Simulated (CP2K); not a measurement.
Runs of CP2K 2026.2 on Te2Pd (Merenskyite). Symmetry: P-3m1, No. 164, trigonal system. Conventional cell: a = 4.037 Å, b = 4.037 Å, c = 5.126 Å, α = 90.00°, β = 90.00°, γ = 120.00°. Around Te (site symmetry 3m) lie 3 Pd at 2.66 Å. Pd (site symmetry -3m) is surrounded by 6 Te at 2.66 Å. 

| level | potentials or basis | smearing | EPS_DEFAULT | points a segment of the path (NPOINTS) | bands added on the path | CUTOFF of the grids | gap on the mesh (eV) | pressure (GPa) | largest force (eV/Å) |
| --- | --- | --- | --- | --- | --- | --- | --- | --- | --- |
| LDA | GTH_POTENTIALS Te GTH-PADE-q6, Pd GTH-PADE-q18; TZVP-MOLOPT-PBE-GTH basis | fermi-dirac 0.05 eV | 1.0E-9 | 6 | 6 | 500 Ry | none | 1.9 | (b) |
| r2SCAN | POTENTIAL_UZH Te GTH-SCAN-q6, Pd GTH-SCAN-q18; TZVP-MOLOPT-SCAN-GTH basis | fermi-dirac 0.1 eV | 1.0E-10 | 8 | 6 | 675 Ry | none | 8.5 | 1.21 |
| TB-mBJ | POTENTIAL_UZH Te GTH-PBE-q6, Pd GTH-PBE-q18; TZVP-MOLOPT-PBE-GTH basis | fermi-dirac 0.01 eV | 1.0E-9 | 6 | 2 | 750 Ry | none | - | - |
| PBEsol | POTENTIAL_UZH Te GTH-PBE-q6, Pd GTH-PBE-q18; TZVP-MOLOPT-PBE-GTH basis | fermi-dirac 0.01 eV | 1.0E-10 | 8 | 6 | 500 Ry | none | (a) | 1.12 |

Alike in all rows: task band structure; no spin polarisation; cell as given; k mesh 8 × 8 × 5.

Q: Estimate the missing entries.

A: (a) 6.3; (b) 0.73.

Caveats: spin-orbit coupling is left out, which moves the levels of the heavy elements; the cell's inner coordinates are idealised or old, which leaves forces on the atoms; the basis of atomic orbitals isn't converged, which shifts pressures, moduli and gaps; the potentials were made for another functional, which shifts forces and pressure (some runs); this is a model potential without an energy functional, so only levels have meaning (some runs).

A k mesh can miss the band edges, and the runs leave out spin-orbit coupling on Pd, Te.

A gap of «none» marks a metal or a gap under the smearing width.

Runs at the PBE level aren't shown here.

Wall times with 3 atoms in the input: LDA band structure, 19 s; PBEsol band structure, 23 s; r2SCAN band structure, 49 s; TB-mBJ band structure, 67 s. They ran on 2 threads of Arm Neoverse V2. Launch command: `OMP_NUM_THREADS=2 cp2k.psmp -i te2pd_bands.inp -o te2pd_bands.out`. Each time covers all that its run computed. The hosts were shared with other jobs, which can slow a run.
